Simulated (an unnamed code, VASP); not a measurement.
Fe: VASP beside the unnamed code

The input INCAR:

```
PREC = Accurate
ENCUT = 520
EDIFF = 1E-7
ISMEAR = -1
SIGMA = 0.05
LREAL = False
LASPH = True
NELM = 100
ALGO = Normal
ISIF = 2
LWAVE = False
LCHARG = False
ISPIN = 2
MAGMOM = 3 3
LORBIT = 11
LMAXMIX = 4
GGA = PE
NBANDS = 19
```

KPOINTS

```
Automatic mesh
0
Gamma
  12 11 6
```

POSCAR

```
Fe
1.0
    2.4153734936      0.0000000000      0.0000000000
    1.2012560615      2.3586740141      0.0000000000
    0.0072576999     -0.0001609533      4.2730867543
Fe
2
Direct
    0.1312390000      0.2390020000      0.2547660000
    0.8613740000      0.8043190000      0.7490470000
```

The input input.yaml:

```yaml
crystal:
  lattice:
    - [2.4153734936, 0.0, 0.0]
    - [1.2012560615, 2.3586740141, 0.0]
    - [0.0072576999, -0.0001609533, 4.2730867543]
  atoms:
    - { symbol: Fe, position: [0.131239, 0.239002, 0.254766], spin: 3.0 }
    - { symbol: Fe, position: [0.861374, 0.804319, 0.749047], spin: 3.0 }
hamiltonian:
  xc: pbe
  pseudopotentials: { kind: paw }
magnetization:
  spin_polarized: true
kpoints:
  mp_grid: { grid: [12, 11, 6] }
scf:
  occupations: { method: fermi_dirac, width: 0.05 }
output:
  forces: true
  stress: true
  eigenvalues: true
  write_density: true
  write_potential: true
  elf: true
  volumetric_format: npy
```

Change from the starting cell: atoms moved at random, drawn with an rms of 0.05 Å.

Alike in both runs: task single point; functional PBE; k mesh 12 × 11 × 6; occupations fermi-dirac, width 0.05 eV; collinear spin, ferromagnetic start.

|  | VASP | unnamed code |
| --- | --- | --- |
| version | VASP 6.6.1 | unnamed code |
| potentials or method | VASP PAW PBE potentials, release 64 (Fe) | unnamed-code PAW |
| plane-wave cutoff (eV) | 520 | 420 |
| valence electrons in the cell | 16 | 32 |

|  | VASP | unnamed code | unnamed code less VASP |
| --- | --- | --- | --- |
| gap on the k mesh at the Fermi level (eV) | none | none | - |
| pressure (GPa) | -3.1 | -3.1 | -0.01 |
| largest component of the traceless stress (GPa) | 0.70 | 0.72 | +0.025 |
| rms of the force components (eV/Å) | 0.139 | 0.141 | +0.0022 |
| net moment per atom (μB) | 2.53 | 2.52 | -0.012 |
| size of the moment on the site where the two differ most (μB) | 2.53 | 2.54 | +0.012 |

Site moments also hang on the region over which each program counts them. Atom by atom the forces differ by 0.002 eV/Å (rms over components). A gap of «none» marks a metal or a gap that the smearing closes. The two sets of potentials don't hold the same shells in valence.

Time and hardware:

|  | VASP | unnamed code |
| --- | --- | --- |
| wall time | not given | 72 s |
| run on | 1 core | 1 thread |
| processor | Intel Xeon Platinum 8559C (Emerald Rapids) | Arm Neoverse N1 |
| launch command | `mpirun -np 1 vasp_std > vasp.out` | `dft run input.yaml --threads 1 --pin off --max-ram 2560MiB --backend cpu --events-out ev --progress --plain --runs-dir out` |

Each run was timed once on a host shared with other jobs, which can slow it. A time includes anything else that the run computed. The unnamed code was a development build.
